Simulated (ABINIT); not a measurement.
**MnIr in ABINIT: convergence with tolvrs**

MnIr:

```
Ir Mn
1.0
     2.72590    0.00000    0.00000
     0.00000    2.72590    0.00000
     0.00000    0.00000    3.64300
Ir Mn
1 1
Cartesian
  -0.0386 0.0369 -0.0050
  1.3639 1.3913 1.8302
```

The cell isn't the ideal one: atoms moved at random, drawn with an rms of 0.05 Å.

| Quantity | Value |
| --- | --- |
| Program | ABINIT 10.8.3 (patched build) |
| Task | single point |
| Functional | PBE |
| Potentials or basis | JTH PAW PBE v2.0 |
| Cutoff | 707 eV |
| k mesh | 6 × 6 × 4 |
| Occupations | gaussian, width 0.1 eV |
| Spin | collinear spin, ferromagnetic start |
| Starting moments | [0.6, 4.0] μB |

These are the settings of the first run; the series varies tolvrs, with any setting tied to it.

Hardware: 1 thread of Arm Neoverse V2 (shared host).

```
tolvrs  energy less the tightest run, at zero smearing (meV/atom)  pressure (GPa)  largest force (eV/Å)  SCF cycles  CPU time (s)  peak memory (GiB)
  0.01                                                       0.07           -9.20                 0.157          11            86               0.21
 0.001                                                       0.01          -11.34                 0.162          12            96               0.21
0.0001                                                       0.01          -12.13                 0.166          13           100               0.21
 1e-05                                                       0.00          -12.77                 0.168          14           110               0.21
 1e-06                                                       0.00          -12.61                 0.167          15           120               0.21
 1e-08                                                       0.00          -12.59                 0.167          20           150               0.21
 1e-10                                                       0.00          -12.59                 0.167          22           170               0.21
 1e-13                                                       0.00          -12.59                 0.167          25           190               0.21
```

Against the tightest run, the energy stays within 1 meV/atom from 0.01 on; the pressure stays within 0.1 GPa from 1e-06 on; the largest force stays within 0.005 eV/Å from 0.0001 on. The tightest run that finished is the yardstick and may itself not be fully converged.

Caveat, for the tightest run too: the k mesh is coarse (spacing up to 0.43 Å⁻¹), so the values aren't converged; small starting moments can end in a higher magnetic state in this program; the moment fell far below its start of 4 μB, so a state of higher moment may lie lower in energy. Spin-orbit coupling is left out, which matters for the levels of Ir.
